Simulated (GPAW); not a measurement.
The system is CrB2.

```
Cr B
1.0
     2.97000    0.00000    0.00000
    -1.48500    2.57210    0.00000
     0.00000    0.00000    3.07000
Cr B
1 2
Direct
  0.00000 0.00000 0.00000
  0.66667 0.33333 0.50000
  0.33333 0.66667 0.50000
```

| Property | Result |
| --- | --- |
| Program | GPAW 26.7.0 |
| Task | relaxation of cell and atoms |
| Functional | PBEsol |
| Dispersion | D3 |
| Potentials or basis | PAW data sets generated in the run's folder for this functional |
| Cutoff | 800 eV |
| Basis | pw |
| k mesh | 6 × 6 × 5 |
| Occupations | fermi-dirac, width 0.05 eV |
| Spin | collinear spin, ferromagnetic start |
| Starting moments | [3.0, 0.0, 0.0] μB |

At the start: pressure -14.4 GPa; volume 7.82 Å³/atom.

Question: Where does the relaxation end?

Answer: Over 7 steps the energy falls by 19.5 meV/atom and the volume is 7.41 Å³/atom (-5.2 %); space group P6/mmm (No. 191, to 0.05 Å); moment 1.26 μB per cell.

The path:
```tsv
step	energy change (eV)	largest force (eV/Å)	pressure (GPa)	volume (Å³)
1	0.0000	0.0000	-14.44	23.45
2	-0.0190	0.0000	-11.95	23.22
3	-0.0560	0.0000	1.06	22.15
4	-0.0567	0.0000	0.32	22.21
5	-0.0578	0.0000	-0.53	22.26
6	-0.0584	0.0000	-0.67	22.26
7	-0.0584	0.0000	-0.26	22.23
```

Final structure:
```cif
data_structure
_symmetry_space_group_name_H-M 'P 1'
_symmetry_Int_Tables_number 1
_cell_length_a 2.9341
_cell_length_b 2.9341
_cell_length_c 2.9817
_cell_angle_alpha 90.000
_cell_angle_beta 90.000
_cell_angle_gamma 120.000
_cell_volume 22.23
loop_
_atom_site_label
_atom_site_type_symbol
_atom_site_fract_x
_atom_site_fract_y
_atom_site_fract_z
_atom_site_occupancy
Cr1 Cr 0.00000 0.00000 0.00000 1
B1 B 0.66667 0.33333 0.50000 1
B2 B 0.33333 0.66667 0.50000 1
```

Caveat: the k mesh is coarse (spacing up to 0.41 Å⁻¹), so the values aren't converged; each step starts from the last one's moments, so a moment once lost doesn't come back; the real-space grid changes only in steps as the cell moves; a cell with one magnetic atom can't hold antiferromagnetic order, which such compounds often take; pairwise dispersion overbinds metals, which lowers pressure and volume.

The PBEsol+D3 cell relaxation behind this (3 atoms in its input) took 72 s of wall time on one thread of AMD EPYC 7B13 (Zen 3). The host was shared, so the time is rough.
